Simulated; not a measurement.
# TiSeS under changes of volume

One of the cells (21.715 Å³/atom); the others are scaled copies at fixed shape and fractional positions:

```
Se Ti S
1.0
     3.48827    0.00000    0.00000
    -1.74413    3.02093    0.00000
     0.00000    0.00000    6.18189
Se Ti S
1 1 1
Direct
  0.66667 0.33333 0.24321
  0.33333 0.66667 0.98598
  0.00000 0.00000 0.77081
```

The cell comes from a database or a generator and needn't be the stable form of this composition.

```yaml
Program: an electronic-structure code
Functional: r2SCAN
Potentials_or_basis: built-in PAW
Cutoff: "500 eV (not typed: the program's choice for these potentials)"
k_mesh: 9 × 9 × 5
Occupations: fermi-dirac, width 0.05 eV
Spin: no spin polarisation
```

| volume (Å³/atom) | energy over the lowest point (meV/atom) | pressure (GPa) | largest force (eV/Å) |
| --- | --- | --- | --- |
| 20.412 | ? | ? | ? |
| 20.846 | 10.14 | 3.9 | 0.516 |
| 21.280 | 2.44 | 1.8 | 0.261 |
| 21.715 | 0.00 | 0.0 | 0.023 |
| 22.149 | 2.32 | -1.7 | 0.216 |
| 22.583 | 8.94 | -3.2 | 0.418 |
| 23.017 | 19.45 | -4.6 | 0.607 |

Question: What does the run at 20.412 Å³/atom give?

Answer: Energy over the lowest point 23.68 meV/atom; pressure 6.2 GPa; largest force 0.789 eV/Å.

Worked out: A Birch-Murnaghan fit of order 3 (a polynomial in V^(-2/3)) to the other rows has its minimum at 21.71 Å³/atom with B0 = V·E''(V) = 88 GPa and B' = 4.0 at fixed shape and positions, which overstates the stiffness. It gives 23.66 meV/atom at 20.412 Å³/atom, against the run's 23.68, and -dE/dV = 6.1 GPa, against 6.2.

Energies are extrapolated to zero smearing.

Caveats: the PAW data sets come from PBE, with cores solved anew for the run's functional, which leaves a small shift of forces and pressure.

Time and hardware: 7 timed runs behind this (r2SCAN single point; inputs of 3 atoms) took 8.7 to 12 s of wall time each (median 8.9 s), on 2 threads of Arm Neoverse V1. Launch command: `dft run input.yaml --threads 2 --pin off --max-ram 5632MiB --backend cpu --events-out ev --progress --plain --runs-dir out`. The hosts were shared with other jobs. The program was a development build.
